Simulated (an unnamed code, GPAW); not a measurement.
# MnAu: programs and potentials compared

```xyz
2
Lattice="3.2078 0.0000 0.0000 0.0000 3.2078 0.0000 0.0000 0.0000 3.2078" Properties=species:S:1:pos:R:3 pbc="T T T"
Au    0.0000    0.0000    0.0000
Mn    1.6039    1.6039    1.6039
```

The cell comes from a database or a generator and needn't be the stable form of this composition.

Alike in all runs: task band structure; functional PBEsol; k mesh 8 × 8 × 8; occupations fermi-dirac, width 0.05 eV; collinear spin, ferromagnetic start; no spin-orbit coupling. Pressure is positive in compression and, in plane waves, holds the error of the finite cutoff, which the unnamed code's Pulay term estimates and takes out.

| program and potentials | plane-wave cutoff (eV) | notes | band gap (eV) | pressure (GPa) | net moment per atom (μB) |
| --- | --- | --- | --- | --- | --- |
| GPAW, PAW data sets generated for this functional | 600 | 13 valence electrons an atom on average; this data set often lies off other programs | no gap | -5.16 | 2.01 |
| unnamed code, PAW datasets made for the crystal | 260 | 17 valence electrons an atom on average | no gap | -6.05 | 2.03 |
| unnamed code, all-electron LAPW, scalar-relativistic | - | - | no gap | -6.05 | 2.03 |

None finds a gap. The pressure spans -6.05 (unnamed code, PAW datasets made for the crystal) to -5.16 GPa (GPAW, PAW data sets generated for this functional), with all-electron results at -6.05. The net moment per atom spans 2.01 (GPAW, PAW data sets generated for this functional) to 2.03 μB (unnamed code, all-electron LAPW, scalar-relativistic), with all-electron results at 2.03. The state is the one that the start led to, which needn't be the lowest.

Differences between rows come from potentials, basis sets and numerical settings, since the functional is the same but for its coding. Runs on potential files found faulty are left out.

Wall-clock times with 2 atoms in the input: PBEsol band structure in the unnamed code (2 runs), 15 to 20 s each on 2 threads. They ran on Arm Neoverse V1. The hosts were shared, so the times are rough. The unnamed code was a development build.
